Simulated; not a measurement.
# Two states of FeBiO$_{3}$

```
Fe O Bi
1.0
     4.03192    4.00386    0.00000
     0.05591    4.03162    4.00377
     4.03192    0.02776    4.00377
Fe O Bi
2 6 2
Direct
  0.25000 0.25000 0.25000
  0.75000 0.75000 0.75000
  0.00000 0.50000 0.00000
  0.50000 0.00000 0.50000
  0.00000 0.00000 0.50000
  0.50000 0.50000 0.00000
  0.00000 0.50000 0.50000
  0.50000 0.00000 0.00000
  0.00000 0.00000 0.00000
  0.50000 0.50000 0.50000
```

Level: PBE, with U_eff = 2.19 eV on Fe d (all-electron-ortho-atomic projectors); 420 eV; 4×4×4 Γ-centred mesh; fermi-dirac occupations (width 0.1 eV); the program, fixed geometry.

State A: Fe1 up, Fe2 up (collinear spin). State B: Fe1 down, Fe2 up (collinear spin).

Compare the two self-consistent states.

State B is lower by 63.9 meV an atom at zero smearing; in free energy at this smearing B lies -59.0 meV an atom from A.

```csv
state,free energy (meV/atom),largest moment in a small sphere (μB),net moment (μB/cell),gap on mesh (eV),pressure (GPa),largest force (eV/Å)
A,59.0,3.70,9.05,metal,-7.8,0.00
B,0.0,3.74,0.00,0.26,-7.5,0.00
```

Origin: a database entry at a rescaled volume. Caveats: another magnetic order, which this cell may not hold, can open a gap; the k mesh is coarse if the cell is a metal; the gap is not wide against the smearing.

Timing: of two timed runs behind this (inputs of 10 atoms), the shorter took 49 s of wall time and the longer 1.9 min, on 2 threads (processor not recorded). The program was a development build.
